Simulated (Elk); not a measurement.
Input of an Elk 11.2.3 (patched build) run:

The input elk.in:

```
tasks
  0
  21

xctype
  3

rgkmax
  8.0

gmaxvr
  14.0

lmaxapw
  9

lmaxo
  8

nrmtscf
  1.5

nempty
  8

epspot
  1e-06

epsengy
  1e-05

maxscl
  120

stype
  3

swidth
  0.001837466

tforce
  .true.

plot1d
  10 80
  0.0 0.0 0.0
  0.5 0.0 0.5
  0.5 0.25 0.75
  0.375 0.375 0.75
  0.0 0.0 0.0
  0.5 0.5 0.5
  0.625 0.25 0.625
  0.5 0.25 0.75
  0.5 0.5 0.5
  0.375 0.375 0.75

sppath
  './'

avec
  0.00000000000 5.28001425634 5.28001425634
  5.28001425634 0.00000000000 5.28001425634
  5.28001425634 5.28001425634 0.00000000000

atoms
  2
  'Cl.in'
  1
  0.5000000000 0.5000000000 0.5000000000   0.000 0.000 0.000
  'Na.in'
  1
  0.0000000000 0.0000000000 0.0000000000   0.000 0.000 0.000

ngridk
  8 8 8
```

Cl.in

```
 'Cl'                                       : spsymb
 'chlorine'                                 : spname
  -17.0000                                  : spzn
   64626.86550                              : spmass
  0.485071E-06    2.2000    34.3879    400    : rminsp, rmt, rmaxsp, nrmt
   7                                        : nstsp
   1   0   1   2.00000  T                   : nsp, lsp, ksp, occsp, spcore
   2   0   1   2.00000  T
   2   1   1   2.00000  T
   2   1   2   4.00000  T
   3   0   1   2.00000  F
   3   1   1   2.00000  F
   3   1   2   3.00000  F
   1                                        : apword
    0.1500   0  F                           : apwe0, apwdm, apwve
   0                                        : nlx
  4    : nlorb
   0   2                                    : lorbl, lorbord
    0.1500   0  F                           : lorbe0, lorbdm, lorbve
    0.1500   1  F
   1   2                                    : lorbl, lorbord
    0.1500   0  F                           : lorbe0, lorbdm, lorbve
    0.1500   1  F
   0   2                                    : lorbl, lorbord
    0.1500   0  F                           : lorbe0, lorbdm, lorbve
   -0.7601   0  T
   2   2
    0.3000   0  F
    0.3000   1  F
```

Contents of Na.in:

```
 'Na'                                       : spsymb
 'sodium'                                   : spname
  -11.0000                                  : spzn
   41907.78703                              : spmass
  0.603023E-06    2.2000    58.8298    400    : rminsp, rmt, rmaxsp, nrmt
   5                                        : nstsp
   1   0   1   2.00000  T                   : nsp, lsp, ksp, occsp, spcore
   2   0   1   2.00000  F
   2   1   1   2.00000  F
   2   1   2   4.00000  F
   3   0   1   1.00000  F
   1                                        : apword
    0.1500   0  F                           : apwe0, apwdm, apwve
   0                                        : nlx
  5    : nlorb
   0   2                                    : lorbl, lorbord
    0.1500   0  F                           : lorbe0, lorbdm, lorbve
    0.1500   1  F
   1   2                                    : lorbl, lorbord
    0.1500   0  F                           : lorbe0, lorbdm, lorbve
    0.1500   1  F
   0   2                                    : lorbl, lorbord
    0.1500   0  F                           : lorbe0, lorbdm, lorbve
   -2.0701   0  T
   1   2                                    : lorbl, lorbord
    0.1500   0  F                           : lorbe0, lorbdm, lorbve
   -1.0571   0  T
   2   2
    0.3000   0  F
    0.3000   1  F
```

Potentials or basis: APW+lo.

The run is started by

```console
$ OMP_NUM_THREADS=2 elk
```

**Question.** Predict the band gap along the path.

**Answer.** 4.81 eV, direct.

**Question.** What does it give for the band gap on the k mesh?

**Answer.** 4.81 eV, direct.

Levels at the corners of the path, in eV from the valence-band top:
| point | band 5 | band 6 | band 7 | band 8 | band 9 | band 10 | band 11 | band 12 |
| --- | --- | --- | --- | --- | --- | --- | --- | --- |
| Γ | -12.67 | 0.00 | 0.00 | 0.00 | 4.81 | 10.80 | 10.80 | 10.80 |
| X | -12.24 | -1.81 | -0.65 | -0.65 | 7.24 | 7.70 | 11.13 | 14.60 |
| W | -12.22 | -1.30 | -1.30 | -0.83 | 8.58 | 9.43 | 9.43 | 11.09 |
| K | -12.23 | -1.53 | -1.22 | -0.54 | 7.92 | 8.77 | 10.33 | 12.51 |
| Γ | -12.67 | 0.00 | 0.00 | 0.00 | 4.81 | 10.80 | 10.80 | 10.80 |
| L | -12.29 | -2.10 | -0.29 | -0.29 | 6.94 | 10.49 | 10.67 | 10.67 |
| U | -12.23 | -1.53 | -1.22 | -0.54 | 7.92 | 8.77 | 10.33 | 12.51 |
| W | -12.22 | -1.30 | -1.30 | -0.83 | 8.58 | 9.43 | 9.43 | 11.09 |
| L | -12.29 | -2.10 | -0.29 | -0.29 | 6.94 | 10.49 | 10.67 | 10.67 |
| K | -12.23 | -1.53 | -1.22 | -0.54 | 7.92 | 8.77 | 10.33 | 12.51 |

Expect the measured gap to be larger: semilocal functionals such as LDA lack the derivative discontinuity.

Timing: the LDA band structure behind this (2 atoms in its input) needed 13 s of wall time on 2 threads of Arm Neoverse V1. The host was shared with other jobs, which can slow a run.
